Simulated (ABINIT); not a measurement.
# Au (Fm-3m) in ABINIT: a series of runs

One crystal, Au, is run at these levels: revPBE, LDA-VWN, LDA-PZ, RPBE; tasks: equation of state, band structure.

All numbers are computed with ABINIT 10.8.3 (patched build); they aren't measurements. Logs are shortened: lines on timing, memory, paths and dates and some standing lists are left out, and cuts for length are marked. The log counts tension as positive stress, the text compression.

**What was measured.**

“Exploring toroidal anvil profiles for larger sample volumes above 4 Mbar”, 2024, pmc:11102561 quotes, for a bulk crystal of Au: bulk modulus 167 GPa.

How close the calculation comes is told below.

### 1 Starting point

It takes space group Fm-3m (No. 225, cubic). Conventional cell: a = 4.070 Å, b = 4.070 Å, c = 4.070 Å, α = 90.00°, β = 90.00°, γ = 90.00°. Au (site symmetry m-3m) has 12 Au at 2.88 Å as nearest neighbours.

### 2 Equation of state, revPBE

The input, run.abi:

```
# Datasets: one volume each
ndtset 7
getwfk -1
scalecart1 3*0.9795861087
scalecart2 3*0.9864848297
scalecart3 3*0.9932883884
scalecart4 3*1.0000000000
scalecart5 3*1.0066227096
scalecart6 3*1.0131594038
scalecart7 3*1.0196128224

# Pseudopotentials
pp_dirpath "./"
pseudos "Au.GGA_PBE-JTH.xml"

# Structure
acell 2.8779245994 2.8779245994 2.8779245994 Angstrom
rprim
     0.0000000000     0.7071067812     0.7071067812
     0.7071067812     0.0000000000     0.7071067812
     0.7071067812     0.7071067812     0.0000000000
ntypat 1
znucl 79
natom 1
typat 1
xred
     0.0000000000     0.0000000000     0.0000000000

# Plane-wave basis
ecut 680.284656 eV
pawecutdg 47.0

# k points
kptopt 1
ngkpt 11 11 11
nshiftk 1
shiftk 0.0 0.0 0.0

# Exchange and correlation
ixc 14

# Bands and occupations
nband 10
occopt 3
tsmear 0.05 eV

# SCF cycle
nstep 100
tolvrs 1.0e-9

# Output
iomode 3
prtwf 1
prtden 0
prteig 0
prtebands 0
```

Potentials or basis: JTH PAW PBE v2.0.

Launch:

```sh
$ abinit run.abi > log 2>&1
```

run.abo:

```text
.Version 10.8.3 of ABINIT
 DATASET    1 : space group Fm -3 m (#225); Bravais cF (face-center cubic)
================================================================================
 Values of the parameters that define the memory need for DATASET  1.
     intxc =       0    ionmov =       0      iscf =      17    lmnmax =      18
     lnmax =       6     mgfft =      24  mpssoang =       3    mqgrid =    3001
     natom =       1  nloc_mem =       2    nspden =       1   nspinor =       1
    nsppol =       1      nsym =      48    n1xccc =       1    ntypat =       1
    occopt =       3   xclevel =       2
       mpw =         649          nfft =       13824          nkpt =          56
 PAW method is used; the additional fine FFT grid is defined by:
   mgfftf=        36    nfftf =     46656
================================================================================
================================================================================
[... 71 lines left out ...]
 DATASET    7 : space group Fm -3 m (#225); Bravais cF (face-center cubic)
================================================================================
 Values of the parameters that define the memory need for DATASET  7.
     intxc =       0    ionmov =       0      iscf =      17    lmnmax =      18
     lnmax =       6     mgfft =      27  mpssoang =       3    mqgrid =    3001
     natom =       1  nloc_mem =       2    nspden =       1   nspinor =       1
    nsppol =       1      nsym =      48    n1xccc =       1    ntypat =       1
    occopt =       3   xclevel =       2
       mpw =         736          nfft =       19683          nkpt =          56
 PAW method is used; the additional fine FFT grid is defined by:
   mgfftf=        36    nfftf =     46656
================================================================================
================================================================================

--------------------------------------------------------------------------------
------------- Echo of variables that govern the present computation ------------
--------------------------------------------------------------------------------
 -outvars: echo values of preprocessed input variables --------
            acell      5.4384893039E+00  5.4384893039E+00  5.4384893039E+00 Bohr
              amu      1.96966540E+02
             ecut      2.50000000E+01 Hartree
           getwfk          -1
                       outvar_i_n : Printing only first  50 k-points.
              ixc          14
           jdtset        1    2    3    4    5    6    7
                       outvar_i_n : Printing only first  50 k-points.
         kptrlatt       11    0    0      0   11    0      0    0   11
          kptrlen1     5.86021543E+01
          kptrlen2     5.90148591E+01
          kptrlen3     5.94218710E+01
          kptrlen4     5.98233823E+01
          kptrlen5     6.02195752E+01
          kptrlen6     6.06106224E+01
          kptrlen7     6.09966877E+01
            natom           1
            nband          10
           ndtset           7
            ngfft1         24      24      24
            ngfft2         27      27      27
            ngfft3         27      27      27
            ngfft4         27      27      27
            ngfft5         27      27      27
            ngfft6         27      27      27
            ngfft7         27      27      27
          ngfftdg          36      36      36
             nkpt          56
            nstep         100
             nsym          48
           ntypat           1
                       prtocc : prtvol=0, do not print more k-points.
           occopt           3
        pawecutdg      4.70000000E+01 Hartree
         pawxcdev           0
           prtden           0
        prtebands           0
           prteig           0
            rprim1     0.0000000000E+00  6.9267198023E-01  6.9267198023E-01
                       6.9267198023E-01  0.0000000000E+00  6.9267198023E-01
                       6.9267198023E-01  6.9267198023E-01  0.0000000000E+00
            rprim2     0.0000000000E+00  6.9755011263E-01  6.9755011263E-01
                       6.9755011263E-01  0.0000000000E+00  6.9755011263E-01
                       6.9755011263E-01  6.9755011263E-01  0.0000000000E+00
            rprim3     0.0000000000E+00  7.0236095512E-01  7.0236095512E-01
                       7.0236095512E-01  0.0000000000E+00  7.0236095512E-01
                       7.0236095512E-01  7.0236095512E-01  0.0000000000E+00
            rprim4     0.0000000000E+00  7.0710678120E-01  7.0710678120E-01
                       7.0710678120E-01  0.0000000000E+00  7.0710678120E-01
                       7.0710678120E-01  7.0710678120E-01  0.0000000000E+00
            rprim5     0.0000000000E+00  7.1178974407E-01  7.1178974407E-01
                       7.1178974407E-01  0.0000000000E+00  7.1178974407E-01
                       7.1178974407E-01  7.1178974407E-01  0.0000000000E+00
            rprim6     0.0000000000E+00  7.1641188486E-01  7.1641188486E-01
                       7.1641188486E-01  0.0000000000E+00  7.1641188486E-01
                       7.1641188486E-01  7.1641188486E-01  0.0000000000E+00
            rprim7     0.0000000000E+00  7.2097514092E-01  7.2097514092E-01
                       7.2097514092E-01  0.0000000000E+00  7.2097514092E-01
                       7.2097514092E-01  7.2097514092E-01  0.0000000000E+00
          spgroup         225
           tolvrs      1.00000000E-09
           tsmear      1.83746611E-03 Hartree
            typat      1
           useylm           1
                       outvars : Printing only first  50 k-points.
            znucl       79.00000

================================================================================

 chkinp: Checking input parameters for consistency, jdtset=   1.

 chkinp: Checking input parameters for consistency, jdtset=   2.

 chkinp: Checking input parameters for consistency, jdtset=   3.

 chkinp: Checking input parameters for consistency, jdtset=   4.
[... 31 lines left out ...]
 getcut: wavevector=  0.0000  0.0000  0.0000  ngfft=  24  24  24
         ecut(hartree)=     25.000   => boxcut(ratio)=   2.00150

 Fine grid specifications (used for densities):

 getcut: wavevector=  0.0000  0.0000  0.0000  ngfft=  36  36  36
         ecut(hartree)=     47.000   => boxcut(ratio)=   2.18961

--- Pseudopotential description ------------------------------------------------
- pspini: atom type   1  psp file is ./Au.GGA_PBE-JTH.xml
 Pseudopotential format is: paw10
 basis_size (lnmax)=  6 (lmn_size= 18), orbitals=   0   0   1   1   2   2
 Spheres core radius: rc_sph= 2.50869560
 Shapefunction is SIN type: shapef(r)=[sin(pi*r/rshp)/(pi*r/rshp)]**2
 Radius for shape functions =  2.26305713
 Compensation charge density is not taken into account in XC energy/potential

   3.87212569E+02                                ecore*ucvol(ha*bohr**3)
--------------------------------------------------------------------------------

[... 7 lines left out ...]

     iter   Etot(hartree)      deltaE(h)  residm     nres2
 ETOT  1  -33.889224464547    -3.389E+01 6.687E-01 1.899E+01
 ETOT  2  -34.164042457367    -2.748E-01 5.773E-02 2.132E+01
 ETOT  3  -34.109443648955     5.460E-02 1.476E-02 5.124E+00
 ETOT  4  -34.101299097861     8.145E-03 5.377E-03 1.364E-01
 ETOT  5  -34.103850249585    -2.551E-03 2.028E-03 1.459E-02
 ETOT  6  -34.104038573666    -1.883E-04 1.528E-03 8.535E-03
 ETOT  7  -34.104064154051    -2.558E-05 1.197E-03 4.542E-03
 ETOT  8  -34.104050942976     1.321E-05 1.269E-03 3.431E-04
 ETOT  9  -34.104052587609    -1.645E-06 7.472E-04 2.483E-04
 ETOT 10  -34.104052686724    -9.912E-08 8.358E-04 2.303E-05
 ETOT 11  -34.104052670974     1.575E-08 6.347E-04 8.651E-06
[... 1197 lines left out ...]
 Cartesian components of stress tensor (hartree/bohr^3)
  sigma(1 1)= -1.22120701E-04  sigma(3 2)=  0.00000000E+00
  sigma(2 2)= -1.22120701E-04  sigma(3 1)=  0.00000000E+00
  sigma(3 3)= -1.22120701E-04  sigma(2 1)=  0.00000000E+00

-Cartesian components of stress tensor (GPa)         [Pressure=  3.5929E+00 GPa]
- sigma(1 1)= -3.59291508E+00  sigma(3 2)=  0.00000000E+00
- sigma(2 2)= -3.59291508E+00  sigma(3 1)=  0.00000000E+00
- sigma(3 3)= -3.59291508E+00  sigma(2 1)=  0.00000000E+00

== END DATASET(S) ==============================================================
================================================================================

 -outvars: echo values of variables after computation  --------
            acell      5.4384893039E+00  5.4384893039E+00  5.4384893039E+00 Bohr
           etotal1    -3.4104052680E+01
           etotal2    -3.4106072093E+01
           etotal3    -3.4107678076E+01
           etotal4    -3.4108920218E+01
           etotal5    -3.4109842593E+01
           etotal6    -3.4110484085E+01
           etotal7    -3.4110877197E+01
            fcart1    -0.0000000000E+00 -0.0000000000E+00 -0.0000000000E+00
            fcart2    -0.0000000000E+00 -0.0000000000E+00 -0.0000000000E+00
            fcart3    -0.0000000000E+00 -0.0000000000E+00 -0.0000000000E+00
            fcart4    -0.0000000000E+00 -0.0000000000E+00 -0.0000000000E+00
            fcart5    -0.0000000000E+00 -0.0000000000E+00 -0.0000000000E+00
            fcart6    -0.0000000000E+00 -0.0000000000E+00 -0.0000000000E+00
            fcart7    -0.0000000000E+00 -0.0000000000E+00 -0.0000000000E+00
            rprim1     0.0000000000E+00  6.9267198023E-01  6.9267198023E-01
                       6.9267198023E-01  0.0000000000E+00  6.9267198023E-01
                       6.9267198023E-01  6.9267198023E-01  0.0000000000E+00
            rprim2     0.0000000000E+00  6.9755011263E-01  6.9755011263E-01
                       6.9755011263E-01  0.0000000000E+00  6.9755011263E-01
                       6.9755011263E-01  6.9755011263E-01  0.0000000000E+00
            rprim3     0.0000000000E+00  7.0236095512E-01  7.0236095512E-01
                       7.0236095512E-01  0.0000000000E+00  7.0236095512E-01
[... 9 lines left out ...]
                       7.1641188486E-01  7.1641188486E-01  0.0000000000E+00
            rprim7     0.0000000000E+00  7.2097514092E-01  7.2097514092E-01
                       7.2097514092E-01  0.0000000000E+00  7.2097514092E-01
                       7.2097514092E-01  7.2097514092E-01  0.0000000000E+00
           strten1    -9.8473879042E-04 -9.8473879042E-04 -9.8473879042E-04
                       0.0000000000E+00  0.0000000000E+00  0.0000000000E+00
           strten2    -7.9228484121E-04 -7.9228484121E-04 -7.9228484121E-04
                       0.0000000000E+00  0.0000000000E+00  0.0000000000E+00
           strten3    -6.2166986164E-04 -6.2166986164E-04 -6.2166986164E-04
                       0.0000000000E+00  0.0000000000E+00  0.0000000000E+00
           strten4    -4.7185131949E-04 -4.7185131949E-04 -4.7185131949E-04
                       0.0000000000E+00  0.0000000000E+00  0.0000000000E+00
           strten5    -3.4048003135E-04 -3.4048003135E-04 -3.4048003135E-04
                       0.0000000000E+00  0.0000000000E+00  0.0000000000E+00
           strten6    -2.2442646915E-04 -2.2442646915E-04 -2.2442646915E-04
                       0.0000000000E+00  0.0000000000E+00  0.0000000000E+00
           strten7    -1.2212070147E-04 -1.2212070147E-04 -1.2212070147E-04
                       0.0000000000E+00  0.0000000000E+00  0.0000000000E+00
 Calculation completed.
```

Run time: 1.7 min. Hardware: 1 thread of Arm Neoverse V2, shared host; peak memory 0.14 GiB.

What came out:

| Quantity | Value |
| --- | --- |
| Equilibrium volume | 18.34 Å³/atom (rough: see the caveat) |
| Bulk modulus | 127 GPa (rough) |

Energy against volume, from the lowest point:
| volume (Å³/atom) | energy (meV/atom) |
| --- | --- |
| 15.843 | 185.70 |
| 16.181 | 130.75 |
| 16.518 | 87.05 |
| 16.855 | 53.25 |
| 17.192 | 28.15 |
| 17.529 | 10.70 |
| 17.866 | 0.00 |

Caveat: pressures at fixed basis lie under the slope of the energies; the minimum lies near or beyond the end of the volumes run; the PAW data sets were made with another functional, which shifts forces and pressure a little. The run has no spin-orbit coupling, so splittings on Au are missing.

### 3 Equation of state, LDA-VWN

Edit run.abi of step 2 so:

```diff
@@ -13,3 +13,3 @@
 pp_dirpath "./"
-pseudos "Au.GGA_PBE-JTH.xml"
+pseudos "Au.LDA_PW-JTH.xml"
 
@@ -29,3 +29,3 @@
 # Plane-wave basis
-ecut 680.284656 eV
+ecut 25.0
 pawecutdg 47.0
@@ -39,3 +39,3 @@
 # Exchange and correlation
-ixc 14
+ixc -1007
 
@@ -56 +56,2 @@
 prtebands 0
+enunit 2
```

Potentials or basis: JTH PAW LDA v2.0.

Launch:

```sh
$ abinit run.abi > log 2>&1
```

Wall time 91 s (1 thread of Arm Neoverse V2, shared host); peak memory 0.13 GiB.

It converged, with:

- Equilibrium volume: 16.59 Å³/atom
- Bulk modulus: 197 GPa
- Pressure derivative of the bulk modulus: 5.8

Energy against volume, from the lowest point:
| volume (Å³/atom) | energy (meV/atom) |
| --- | --- |
| 15.843 | 22.56 |
| 16.181 | 6.31 |
| 16.518 | 0.00 |
| 16.855 | 2.36 |
| 17.192 | 12.26 |
| 17.529 | 28.70 |
| 17.866 | 50.84 |

Caveat: pressures at fixed basis lie under the slope of the energies. Spin-orbit coupling is left out, which matters for the levels of Au.

### 4 Band structure, LDA-PZ

The input, run.abi:

```
# Datasets: ground state, then fixed potential
ndtset 2

# Pseudopotentials
pp_dirpath "./"
pseudos "Au.LDA_PW-JTH.xml"

# Structure
acell 5.4384893002 5.4384893002 5.4384893002
rprim
     0.0000000000     0.7071067812     0.7071067812
     0.7071067812     0.0000000000     0.7071067812
     0.7071067812     0.7071067812     0.0000000000
ntypat 1
znucl 79
natom 1
typat 1
xred
     0.0000000000     0.0000000000     0.0000000000

# Plane-wave basis
ecut 25.0
pawecutdg 47.0

# Exchange and correlation
ixc 2

# Bands and occupations
occopt 3
tsmear 0.05 eV

# SCF cycle
nstep 100

# Output
iomode 3
prtwf 0
prteig 0
prtebands 0
prtden1 1

# Dataset 1
kptopt1 1
ngkpt1 11 11 11
nshiftk1 1
shiftk1 0.0 0.0 0.0
nband1 10
tolvrs1 1.0e-9

# Dataset 2: bands along G-X-W-K-G-L-U-W-L-K
iscf2 -2
getden2 1
nband2 14
nbdbuf2 2
tolwfr2 1.0e-12
kptopt2 -9
ndivsm2 8
prteig2 1
prtvol2 -3
kptbounds2
     0.0000000000     0.0000000000     0.0000000000
     0.5000000000     0.0000000000     0.5000000000
     0.5000000000     0.2500000000     0.7500000000
     0.3750000000     0.3750000000     0.7500000000
     0.0000000000     0.0000000000     0.0000000000
     0.5000000000     0.5000000000     0.5000000000
     0.6250000000     0.2500000000     0.6250000000
     0.5000000000     0.2500000000     0.7500000000
     0.5000000000     0.5000000000     0.5000000000
     0.3750000000     0.3750000000     0.7500000000
```

Launch:

```sh
$ abinit run.abi > log 2>&1
```

It took 60 s on 1 thread of Arm Neoverse V2, shared host; peak memory 0.11 GiB.

It converged, with:

| Quantity | Value |
| --- | --- |
| Free energy | -934.0075 eV |
| Pressure | -2.8 GPa |
| Band gap on the k mesh | none (metal or under the smearing width) |
| Valence electrons inside the program's atomic spheres | Au 9.50 (radii [1.3275] Å) |

Levels at the corners of the path, in eV from the Fermi level:
| point | band 2 | band 3 | band 4 | band 5 | band 6 | band 7 | band 8 | band 9 |
| --- | --- | --- | --- | --- | --- | --- | --- | --- |
| Γ | -4.74 | -4.74 | -4.74 | -3.17 | -3.17 | 15.17 | 19.06 | 19.06 |
| X | -6.85 | -1.98 | -1.62 | -1.62 | 0.93 | 5.75 | 10.10 | 10.10 |
| W | -5.22 | -5.22 | -3.34 | -1.61 | 4.69 | 6.31 | 6.31 | 9.51 |
| K | -5.92 | -3.88 | -2.88 | -2.08 | 3.81 | 4.67 | 7.47 | 12.71 |
| Γ | -4.74 | -4.74 | -4.74 | -3.17 | -3.17 | 15.17 | 19.06 | 19.06 |
| L | -4.77 | -4.77 | -1.94 | -1.94 | -1.07 | 3.06 | 14.50 | 17.46 |
| U | -5.92 | -3.88 | -2.88 | -2.08 | 3.81 | 4.67 | 7.47 | 12.71 |
| W | -5.22 | -5.22 | -3.34 | -1.61 | 4.69 | 6.31 | 6.31 | 9.51 |
| L | -4.77 | -4.77 | -1.94 | -1.94 | -1.07 | 3.06 | 14.50 | 17.46 |
| K | -5.92 | -3.88 | -2.88 | -2.08 | 3.81 | 4.67 | 7.47 | 12.71 |

Caveat: spin-orbit coupling is left out, which moves the levels of the heavy elements.

### 5 Band structure, RPBE

Edit run.abi of step 4 so:

```diff
@@ -5,6 +5,6 @@
 pp_dirpath "./"
-pseudos "Au.LDA_PW-JTH.xml"
+pseudos "Au.upf"
 
 # Structure
-acell 5.4384893002 5.4384893002 5.4384893002
+acell 2.8779245994 2.8779245994 2.8779245994 Angstrom
 rprim
@@ -21,7 +21,6 @@
 # Plane-wave basis
-ecut 25.0
-pawecutdg 47.0
+ecut 38.0
 
 # Exchange and correlation
-ixc 2
+ixc 15
 
@@ -46,4 +45,4 @@
 shiftk1 0.0 0.0 0.0
-nband1 10
-tolvrs1 1.0e-9
+nband1 14
+tolvrs1 1.0e-10
 
@@ -52,3 +51,3 @@
 getden2 1
-nband2 14
+nband2 18
 nbdbuf2 2
@@ -58,3 +57,2 @@
 prteig2 1
-prtvol2 -3
 kptbounds2
```

Potentials or basis: PseudoDojo NC SR PBE v0.4.1 standard.

Launch:

```sh
$ abinit run.abi > log 2>&1
```

Run time: 63 s. Hardware: 1 thread of Arm Neoverse V2, shared host; peak memory 0.12 GiB.

Results (log left out):

```
Free energy                                           : -4033.4819 eV
Pressure                                              : 14.3 GPa
Band gap on the k mesh                                : none (metal or under the smearing width)
Valence electrons inside the program's atomic spheres : Au 15.61 (radii [1.0584] Å)
```

Levels at the corners of the path, in eV from the Fermi level:
| point | band 7 | band 8 | band 9 | band 10 | band 11 | band 12 |
| --- | --- | --- | --- | --- | --- | --- |
| Γ | -4.78 | -4.78 | -3.24 | -3.24 | 14.44 | 18.52 |
| X | -2.07 | -1.69 | -1.69 | 0.97 | 5.86 | 10.04 |
| W | -5.26 | -3.40 | -1.69 | 4.78 | 6.32 | 6.32 |
| K | -3.92 | -2.95 | -2.15 | 3.88 | 4.68 | 7.48 |
| Γ | -4.78 | -4.78 | -3.24 | -3.24 | 14.44 | 18.52 |
| L | -4.82 | -2.02 | -2.02 | -1.04 | 3.11 | 13.91 |
| U | -3.92 | -2.95 | -2.15 | 3.88 | 4.68 | 7.48 |
| W | -5.26 | -3.40 | -1.69 | 4.78 | 6.32 | 6.32 |
| L | -4.82 | -2.02 | -2.02 | -1.04 | 3.11 | 13.91 |
| K | -3.92 | -2.95 | -2.15 | 3.88 | 4.68 | 7.48 |

Caveat: the potentials were made for another functional, which shifts forces and pressure; spin-orbit coupling is left out, which moves the levels of the heavy elements.

### 6 The runs side by side

| task | level | potentials or basis | cutoff (eV) | fine-grid cutoff | gap on the mesh (eV) | pressure (GPa) |
| --- | --- | --- | --- | --- | --- | --- |
| equation of state | revPBE | JTH PAW PBE v2.0 | 680 | 1278.94 eV | - | - |
| equation of state | LDA-VWN | JTH PAW LDA v2.0 | 680 | 1278.94 eV | - | - |
| band structure | LDA-PZ | JTH PAW LDA v2.0 | 680 | 1278.94 eV | none | -2.8 |
| band structure | RPBE | PseudoDojo NC SR PBE v0.4.1 standard | 1034 | - | none | 14.3 |

Alike in all rows: no spin polarisation; cell as given; k mesh 11 × 11 × 11; smearing fermi-dirac 0.05 eV.

Caveats: pressures at fixed basis lie under the slope of the energies (some runs); spin-orbit coupling is left out, which moves the levels of the heavy elements (some runs); the minimum lies near or beyond the end of the volumes run (some runs); the PAW data sets were made with another functional, which shifts forces and pressure a little (some runs); the potentials were made for another functional, which shifts forces and pressure (some runs).

Absolute energies hang on the potentials; compare differences alone.

### 7 Against experiment

Step 3. A measured bulk modulus of Au is 167 GPa (quoted in “Exploring toroidal anvil profiles for larger sample volumes above 4 Mbar”, 2024, pmc:11102561); the calculated 197 GPa misses it by +17.7 %. The fit is for a static lattice scaled at fixed shape and fixed fractional positions.
